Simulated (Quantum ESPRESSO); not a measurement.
Set up this calculation in Quantum ESPRESSO 7.5, as the native input.

```
Task                : band structure
Functional          : PBEsol
Potentials or basis : GBRV 1.5 PBEsol
Cutoff              : 612 eV
Density cutoff      : 4898 eV
k mesh              : 8 × 8 × 8
Occupations         : fermi-dirac, width 0.05 eV
Spin                : collinear spin, ferromagnetic start
Starting moments    : [0.0, 4.0] μB
Mixing beta         : 0.3
Most SCF iterations : 120
SCF threshold       : 4e-10 Ry
```

Crystal: MnSe.

```
Se Mn
1.0
     0.00000    2.91000    2.91000
     2.91000    0.00000    2.91000
     2.91000    2.91000    0.00000
Se Mn
1 1
Direct
  0.75000 0.75000 0.75000
  0.00000 0.00000 0.00000
```

One way to write it, as run:

pw.in

```
&CONTROL
  calculation = 'scf'
  prefix = 'pwscf'
  outdir = './tmp'
  pseudo_dir = './pseudo'
  tprnfor = .true.
  tstress = .true.
  disk_io = 'low'
/
&SYSTEM
  ibrav = 0
  nat = 2
  ntyp = 2
  ecutwfc = 45
  ecutrho = 360
  nbnd = 20
  occupations = 'smearing'
  smearing = 'fd'
  degauss = 0.00367493
  nspin = 2
  starting_magnetization(1) = 0
  starting_magnetization(2) = 0.2667
/
&ELECTRONS
  conv_thr = 4d-10
  electron_maxstep = 120
  mixing_beta = 0.3
/
ATOMIC_SPECIES
Se    78.9710 se_pbesol_v1.uspp.F.UPF
Mn    54.9380 mn_pbesol_v1.5.uspp.F.UPF
CELL_PARAMETERS angstrom
   0.0000000000    2.9100000000    2.9100000000
   2.9100000000    0.0000000000    2.9100000000
   2.9100000000    2.9100000000    0.0000000000
ATOMIC_POSITIONS crystal
Se     0.7500000000    0.7500000000    0.7500000000
Mn     0.0000000000    0.0000000000    0.0000000000
K_POINTS automatic
8 8 8 0 0 0
```

bands.in

```
&CONTROL
  calculation = 'bands'
  prefix = 'pwscf'
  outdir = './tmp'
  pseudo_dir = './pseudo'
  disk_io = 'low'
  verbosity = 'high'
/
&SYSTEM
  ibrav = 0
  nat = 2
  ntyp = 2
  ecutwfc = 45
  ecutrho = 360
  nbnd = 20
  occupations = 'smearing'
  smearing = 'fd'
  degauss = 0.00367493
  nspin = 2
  starting_magnetization(1) = 0
  starting_magnetization(2) = 0.2667
/
&ELECTRONS
  conv_thr = 1d-08
  electron_maxstep = 120
  mixing_beta = 0.3
  diago_full_acc = .true.
  startingwfc = 'random'
/
ATOMIC_SPECIES
Se    78.9710 se_pbesol_v1.uspp.F.UPF
Mn    54.9380 mn_pbesol_v1.5.uspp.F.UPF
CELL_PARAMETERS angstrom
   0.0000000000    2.9100000000    2.9100000000
   2.9100000000    0.0000000000    2.9100000000
   2.9100000000    2.9100000000    0.0000000000
ATOMIC_POSITIONS crystal
Se     0.7500000000    0.7500000000    0.7500000000
Mn     0.0000000000    0.0000000000    0.0000000000
K_POINTS crystal
60
 0.0000000000  0.0000000000  0.0000000000 1
 0.0625000000  0.0000000000  0.0625000000 1
 0.1250000000  0.0000000000  0.1250000000 1
 0.1875000000  0.0000000000  0.1875000000 1
 0.2500000000  0.0000000000  0.2500000000 1
 0.3125000000  0.0000000000  0.3125000000 1
 0.3750000000  0.0000000000  0.3750000000 1
 0.4375000000  0.0000000000  0.4375000000 1
 0.5000000000  0.0000000000  0.5000000000 1
 0.5000000000  0.0625000000  0.5625000000 1
 0.5000000000  0.1250000000  0.6250000000 1
 0.5000000000  0.1875000000  0.6875000000 1
 0.5000000000  0.2500000000  0.7500000000 1
 0.4375000000  0.3125000000  0.7500000000 1
 0.3750000000  0.3750000000  0.7500000000 1
 0.3375000000  0.3375000000  0.6750000000 1
 0.3000000000  0.3000000000  0.6000000000 1
 0.2625000000  0.2625000000  0.5250000000 1
 0.2250000000  0.2250000000  0.4500000000 1
 0.1875000000  0.1875000000  0.3750000000 1
 0.1500000000  0.1500000000  0.3000000000 1
 0.1125000000  0.1125000000  0.2250000000 1
 0.0750000000  0.0750000000  0.1500000000 1
 0.0375000000  0.0375000000  0.0750000000 1
 0.0000000000  0.0000000000  0.0000000000 1
 0.0625000000  0.0625000000  0.0625000000 1
 0.1250000000  0.1250000000  0.1250000000 1
 0.1875000000  0.1875000000  0.1875000000 1
 0.2500000000  0.2500000000  0.2500000000 1
 0.3125000000  0.3125000000  0.3125000000 1
 0.3750000000  0.3750000000  0.3750000000 1
 0.4375000000  0.4375000000  0.4375000000 1
 0.5000000000  0.5000000000  0.5000000000 1
 0.5250000000  0.4500000000  0.5250000000 1
 0.5500000000  0.4000000000  0.5500000000 1
 0.5750000000  0.3500000000  0.5750000000 1
 0.6000000000  0.3000000000  0.6000000000 1
 0.6250000000  0.2500000000  0.6250000000 1
 0.5833333333  0.2500000000  0.6666666667 1
 0.5416666667  0.2500000000  0.7083333333 1
 0.5000000000  0.2500000000  0.7500000000 1
 0.5000000000  0.2857142857  0.7142857143 1
 0.5000000000  0.3214285714  0.6785714286 1
 0.5000000000  0.3571428571  0.6428571429 1
 0.5000000000  0.3928571429  0.6071428571 1
 0.5000000000  0.4285714286  0.5714285714 1
 0.5000000000  0.4642857143  0.5357142857 1
 0.5000000000  0.5000000000  0.5000000000 1
 0.4821428571  0.4821428571  0.5357142857 1
 0.4642857143  0.4642857143  0.5714285714 1
 0.4464285714  0.4464285714  0.6071428571 1
 0.4285714286  0.4285714286  0.6428571429 1
 0.4107142857  0.4107142857  0.6785714286 1
 0.3928571429  0.3928571429  0.7142857143 1
 0.3750000000  0.3750000000  0.7500000000 1
 0.6250000000  0.2500000000  0.6250000000 1
 0.5937500000  0.1875000000  0.5937500000 1
 0.5625000000  0.1250000000  0.5625000000 1
 0.5312500000  0.0625000000  0.5312500000 1
 0.5000000000  0.0000000000  0.5000000000 1
```

Potentials or basis: GBRV 1.5 PBEsol.

Launch:

```console
$ OMP_NUM_THREADS=1 mpirun -n 2 pw.x -nk 2 -in pw.in > pw.out
$ OMP_NUM_THREADS=1 mpirun -n 2 pw.x -nk 2 -in bands.in > bands.out
```

It gave:

| Quantity | Value |
| --- | --- |
| Pressure | -0.3 GPa |
| Band gap on the k mesh | none (metal or under the smearing width) |
| Net moment | 4.88 μB per cell |
| Absolute moment | 4.88 μB per cell |
| Site moments | Se +0.08; Mn +4.19 μB |
| Valence electrons inside the program's atomic spheres | Se 3.85; Mn 13.11 |

Caveat: some levels on the path didn't converge; a cell with one magnetic atom can't hold antiferromagnetic order, which such compounds often take; semilocal functionals often make such compounds metallic where correlation or magnetic order opens a gap, which also shifts bond lengths.

Run time: 3.3 min on 2 MPI ranks on Intel(R) Xeon(R) Processor @ 2.50GHz (Skylake/Cascade Lake) (shared host), peak memory 0.3 GiB a rank.
